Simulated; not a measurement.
ZnPt3: convergence with smearing width

Input of the first run (smearing width 0.3 eV); the others differ in this setting and in those tied to it:

The input input.yaml:

```yaml
crystal:
  lattice:
    - [3.893, 0.0, 0.0]
    - [0.0, 3.893, 0.0]
    - [0.0, 0.0, 3.893]
  atoms:
    - { symbol: Pt, position: [0.500997, 0.500807, 0.002813] }
    - { symbol: Pt, position: [0.490808, -0.00209, 0.502942] }
    - { symbol: Pt, position: [-0.011903, 0.502387, 0.490742] }
    - { symbol: Zn, position: [-0.005438, -0.000728, 0.000613] }
hamiltonian:
  xc: lda
  pseudopotentials: { kind: paw }
kpoints:
  mp_grid: { grid: [5, 5, 5] }
scf:
  occupations: { method: fermi_dirac, width: 0.3 }
output:
  forces: true
  stress: true
  eigenvalues: true
```

Potentials or basis: built-in PAW.

Command:

```bash
$ dft run input.yaml --threads 2 --pin off --max-ram 5632MiB --backend cpu --events-out ev --progress --plain --runs-dir out
```

The cell isn't the ideal one: atoms moved at random, drawn with an rms of 0.05 Å.

Hardware: 2 threads of Arm Neoverse V2 (shared host).

```csv
smearing width,"energy less the tightest run, at zero smearing (meV/atom)",pressure (GPa),largest force (eV/Å),SCF cycles,CPU time (s),peak memory (GiB)
0.3 eV,-14.87,-6.53,0.564,7,11,0.37
0.2 eV,-8.83,-7.26,0.572,7,11,0.36
0.15 eV,-6.00,-7.52,0.576,7,11,0.36
0.1 eV,-3.59,-7.73,0.580,7,11,0.36
0.05 eV,-1.46,-7.86,0.585,7,11,0.36
0.025 eV,-0.41,-7.84,0.587,7,11,0.36
0.01 eV,-0.05,-7.77,0.588,7,11,0.36
0.005 eV,0.00,-7.73,0.589,8,11,0.36
```

Against the tightest run, the energy stays within 1 meV/atom from 0.025 eV on; the pressure stays within 0.1 GPa from 0.01 eV on; the largest force stays within 0.005 eV/Å from 0.05 eV on. Narrower smearing needs a denser k mesh, so at a fixed mesh the narrowest width isn't the most accurate. The tightest run that finished is the yardstick and may itself not be fully converged.

Caveat, for the tightest run too: the PAW data sets come from PBE, with cores solved anew for the run's functional, which leaves a small shift of forces and pressure. Spin-orbit coupling is left out, which matters for the levels of Pt.
